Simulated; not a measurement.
## Al2Ru: the effect of functional

Al2Ru:

```xyz
3
Lattice="-1.5604 1.5604 4.2218 1.5604 -1.5604 4.2218 1.5604 1.5604 -4.2218" Properties=species:S:1:pos:R:3 pbc="T T T"
Ru    0.0000    0.0000    0.0000
Al    0.0000    0.0000    2.8776
Al    0.0000    0.0000    5.5660
```

The cell comes from a database or a generator and needn't be the stable form of this composition.

Alike in all runs:

* Program: an electronic-structure code
* Task: band structure
* Potentials or basis: all-electron LAPW, scalar-relativistic
* Cutoff: 223 eV (chosen from the basis error)
* Basis error allowed: 0.002 eV/atom
* k mesh: 12 × 12 × 12
* Occupations: fermi-dirac, width 0.05 eV
* Spin: no spin polarisation

```csv
functional,pressure (GPa),largest force (eV/Å)
PBEsol,?,?
LDA,-4.6,0.13
r2SCAN,0.2,0.02
```

What does the run with functional PBEsol give?

Pressure -0.5 GPa; largest force 0.05 eV/Å.

Wall-clock times with 3 atoms in the input: LDA band structure, 27 s; PBEsol band structure, 28 s; r2SCAN band structure, 31 s. They ran on 2 threads of AMD EPYC 7R43 (Zen 3). This isn't a like-for-like benchmark. The hosts were shared, and the program was a development build.
